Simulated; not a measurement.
**Rigid-band transport of added carriers in ScF₃ (computed with an electronic-structure code)**

Space group R32 (No. 155), 4 atoms in the cell of the first input below: a = 4.022 Å, b = 4.022 Å, c = 4.022 Å, α = 89.94°, β = 89.94°, γ = 89.94°.

The structure is a measured one, not always of the ambient phase, with its volume kept and shape and atoms relaxed (pressure 2.9 GPa with this functional, without spin–orbit coupling). Functional: PBE.

Spin–orbit coupling is left out. Kohn–Sham gap on the run's mesh: 6.31 eV (the true one may be smaller).

The states of the whole zone with their velocity products:

```yaml
crystal:
  lattice:
    - [2.8423953164, 1.641057701, 2.3245083687]
    - [-2.8423953164, 1.641057701, 2.3245083687]
    - [0.0, -3.2821154021, 2.3245083687]
  atoms:
    - { symbol: Sc, position: [0.0, 0.0, 0.0] }
    - { symbol: F, position: [0.5, -0.0001751525, 1.0001751525] }
    - { symbol: F, position: [1.0001751525, 0.5, -0.0001751525] }
    - { symbol: F, position: [-0.0001751525, 1.0001751525, 0.5] }
basis:
  ecutwfc: 420
  ecutrho_ratio: 4
kpoints:
  mp_grid: { grid: [8, 8, 8] }
hamiltonian:
  xc: pbe
scf:
  occupations: { method: gaussian, width: 0.05 }
output:
  forces: true
  stress: true
  eigenvalues: true
  states_by_energy: { minimum_broadening: 0.05 }
```

```bash
dft run input.yaml --threads 4 --pin off --max-ram 9216MiB --backend cpu --events-out ev --progress --plain --runs-dir out
```

Time: 75 s on 4 threads of Arm Neoverse V2, on a shared host, peak memory 0.83 GiB.

From that table, at a constant relaxation time τ with Fermi–Dirac weights and rigid bands:

```json
{"T (K)": "600", "doping (cm⁻³)": "n 1e19", "μ − E_F (eV)": "2.901", "σ_xx/τ (10²⁰/Ω m s)": "0.00156", "S_xx (μV/K)": "-615", "Lorenz (10⁻⁸ V²/K²)": "1.46", "ħω_p,xx (eV)": "0.087"}
{"T (K)": "600", "doping (cm⁻³)": "p 1e19", "μ − E_F (eV)": "-2.845", "σ_xx/τ (10²⁰/Ω m s)": "0.000653", "S_xx (μV/K)": "683", "Lorenz (10⁻⁸ V²/K²)": "1.40", "ħω_p,xx (eV)": "0.057"}
{"T (K)": "600", "doping (cm⁻³)": "n 1e20", "μ − E_F (eV)": "3.022", "σ_xx/τ (10²⁰/Ω m s)": "0.0156", "S_xx (μV/K)": "-417", "Lorenz (10⁻⁸ V²/K²)": "1.47", "ħω_p,xx (eV)": "0.276"}
{"T (K)": "600", "doping (cm⁻³)": "p 1e20", "μ − E_F (eV)": "-2.965", "σ_xx/τ (10²⁰/Ω m s)": "0.00653", "S_xx (μV/K)": "485", "Lorenz (10⁻⁸ V²/K²)": "1.40", "ħω_p,xx (eV)": "0.179"}
{"T (K)": "600", "doping (cm⁻³)": "n 1e21", "μ − E_F (eV)": "3.154", "σ_xx/τ (10²⁰/Ω m s)": "0.154", "S_xx (μV/K)": "-220", "Lorenz (10⁻⁸ V²/K²)": "1.54", "ħω_p,xx (eV)": "0.868"}
{"T (K)": "600", "doping (cm⁻³)": "p 1e21", "μ − E_F (eV)": "-3.090", "σ_xx/τ (10²⁰/Ω m s)": "0.0649", "S_xx (μV/K)": "286", "Lorenz (10⁻⁸ V²/K²)": "1.44", "ħω_p,xx (eV)": "0.563"}
{"T (K)": "900", "doping (cm⁻³)": "n 1e19", "μ − E_F (eV)": "2.734", "σ_xx/τ (10²⁰/Ω m s)": "0.00149", "S_xx (μV/K)": "-651", "Lorenz (10⁻⁸ V²/K²)": "1.39", "ħω_p,xx (eV)": "0.085"}
{"T (K)": "900", "doping (cm⁻³)": "p 1e19", "μ − E_F (eV)": "-2.657", "σ_xx/τ (10²⁰/Ω m s)": "0.000621", "S_xx (μV/K)": "718", "Lorenz (10⁻⁸ V²/K²)": "1.40", "ħω_p,xx (eV)": "0.055"}
{"T (K)": "900", "doping (cm⁻³)": "n 1e20", "μ − E_F (eV)": "2.914", "σ_xx/τ (10²⁰/Ω m s)": "0.0149", "S_xx (μV/K)": "-453", "Lorenz (10⁻⁸ V²/K²)": "1.39", "ħω_p,xx (eV)": "0.270"}
{"T (K)": "900", "doping (cm⁻³)": "p 1e20", "μ − E_F (eV)": "-2.837", "σ_xx/τ (10²⁰/Ω m s)": "0.0062", "S_xx (μV/K)": "520", "Lorenz (10⁻⁸ V²/K²)": "1.40", "ħω_p,xx (eV)": "0.174"}
{"T (K)": "900", "doping (cm⁻³)": "n 1e21", "μ − E_F (eV)": "3.105", "σ_xx/τ (10²⁰/Ω m s)": "0.147", "S_xx (μV/K)": "-255", "Lorenz (10⁻⁸ V²/K²)": "1.45", "ħω_p,xx (eV)": "0.848"}
{"T (K)": "900", "doping (cm⁻³)": "p 1e21", "μ − E_F (eV)": "-3.021", "σ_xx/τ (10²⁰/Ω m s)": "0.0617", "S_xx (μV/K)": "322", "Lorenz (10⁻⁸ V²/K²)": "1.43", "ħω_p,xx (eV)": "0.549"}
```

**Question.** Which of the dopings listed at 600 K has the largest power factor S²σ/τ along x?

**Answer.** n 1e19: 0.59, p 1e19: 0.3, n 1e20: 2.7, p 1e20: 1.5, n 1e21: 7.4, p 1e21: 5.3 (10¹¹ W/m K² s), so n 1e21 cm⁻³, if τ is the same for all.

Caveats: crystals with gaps this wide can seldom be doped to such densities with both signs of carrier, so the rows show what the bands would give; melting, decomposition and changes of phase at these temperatures weren't checked; no scattering is computed, and the gap isn't corrected.

At equal density and temperature, electrons give the larger σ/τ and plasma energy, and holes the larger thermopower in magnitude. This fits the usual orbital picture of ScF₃: the conduction-band edge is mainly Sc 3d t₂g, dispersing through π overlap with F 2p, whereas the valence-band top consists of flatter, largely non-bonding F 2p states, so holes are heavier.

For either sign, σ/τ grows almost in proportion to density, while the thermopower falls only roughly logarithmically as the chemical potential nears the band edge. The power factor at 600 K therefore rises right up to the end of the listed range, and there the electrons' higher conductivity outweighs the holes' larger thermopower. Lorenz numbers well below the metallic Sommerfeld value likewise point to carriers that are not strongly degenerate.

The electron–hole comparison holds only for delocalised carriers; holes in ionic fluorides tend to self-trap on fluorine pairs, which would probably replace band conduction by hopping.
